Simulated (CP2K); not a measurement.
Runs of CP2K 2026.2 on LiH. The structure is cubic, space group Fm-3m (No. 225). Conventional cell: a = 4.073 Å, b = 4.073 Å, c = 4.073 Å, α = 90.00°, β = 90.00°, γ = 90.00°. Li (site symmetry m-3m) is surrounded by 6 H at 2.04 Å. H (site symmetry m-3m) is surrounded by 6 Li at 2.04 Å. 

```tsv
task	level	potentials or basis	cell	k mesh	EPS_DEFAULT	NGRIDS	EXTRAPOLATION	ADDED_MOS	optimiser	gap on the mesh (eV)	pressure (GPa)
relaxation of cell and atoms	PBE+D4	POTENTIAL_UZH Li GTH-PBE-q3, H GTH-PBE-q1; DZVP-MOLOPT-PBE-GTH basis	relaxed	9 × 9 × 9	1.0E-9	4	USE_PREV_P	[9]	BFGS	(a)	0.0
band structure	TB-mBJ	POTENTIAL_UZH Li GTH-PBE-q3, H GTH-PBE-q1; TZVP-MOLOPT-PBE-GTH basis	as given	11 × 11 × 11	1.0E-10	5	-	[10]	-	4.15	-
atomic charges	PBE	POTENTIAL_UZH Li GTH-PBE-q3, H GTH-PBE-q1; TZVP-MOLOPT-PBE-GTH basis	as given	11 × 11 × 11	1.0E-9	4	-	[10]	-	3.39	-1.5
band structure	PBEsol	POTENTIAL_UZH Li GTH-PBE-q3, H GTH-PBE-q1; TZVP-MOLOPT-PBE-GTH basis	as given	11 × 11 × 11	1.0E-9	5	-	[10]	-	3.18	-2.2
single point	PBE	POTENTIAL_UZH Li GTH-PBE-q3, H GTH-PBE-q1; TZVP-MOLOPT-PBE-GTH basis	as given	11 × 11 × 11	1.0E-10	5	-	[10]	-	3.39	-1.5
atomic charges	optB88-vdW	POTENTIAL_UZH Li GTH-PBE-q3, H GTH-PBE-q1; TZVP-MOLOPT-PBE-GTH basis	as given	11 × 11 × 11	1.0E-9	4	-	[10]	-	3.70	(b)
single point	PBEsol	POTENTIAL_UZH Li GTH-PBE-q3, H GTH-PBE-q1; TZVP-MOLOPT-PBE-GTH basis	as given	11 × 11 × 11	1.0E-10	5	-	[10]	-	3.18	-2.2
relaxation of cell and atoms	PBE+D3(BJ)	POTENTIAL_UZH Li GTH-PBE-q3, H GTH-PBE-q1; DZVP-MOLOPT-PBE-GTH basis	relaxed	9 × 9 × 9	1.0E-9	4	USE_PREV_P	[9]	BFGS	3.35	0.0
```

Alike in all rows: no spin polarisation; smearing fermi-dirac 0.05 eV.

Estimate the missing entries.

(a) 3.43; (b) -1.4.

Caveats: the basis of atomic orbitals isn't converged, which shifts pressures, moduli and gaps; an odd mesh through Γ misses points on the zone boundary, where band edges often lie (some runs); the potentials were made for another functional, which shifts forces and pressure (some runs); the run breaks the cell's symmetry a little (some runs); the mesh misses the band edges, which the band path finds closer together (some runs); this is a model potential without an energy functional, so only levels have meaning (some runs); more than 0.5 GPa of stress was left at the end, so the final cell isn't listed (some runs).

Not every run made on this cell is shown here.

Run times: 8 timed runs behind this (inputs of 2 atoms) took 27 s to 2.4 min of wall time each (median 50 s), on one thread of various Arm Neoverse and Intel Xeon processors. Of these: PBEsol band structure, 27 s; PBEsol single point, 32 s; PBE single point, 61 s; TB-mBJ band structure, 83 s; PBE+D4 cell relaxation, 1.8 min; PBE+D3(BJ) cell relaxation, 2.4 min. Launch command of the longest: `OMP_NUM_THREADS=1 cp2k.psmp -i lih_vcrelax.inp -o lih_vcrelax.out`. Each time covers all that its run computed. The hosts were shared with other jobs, which can slow a run.
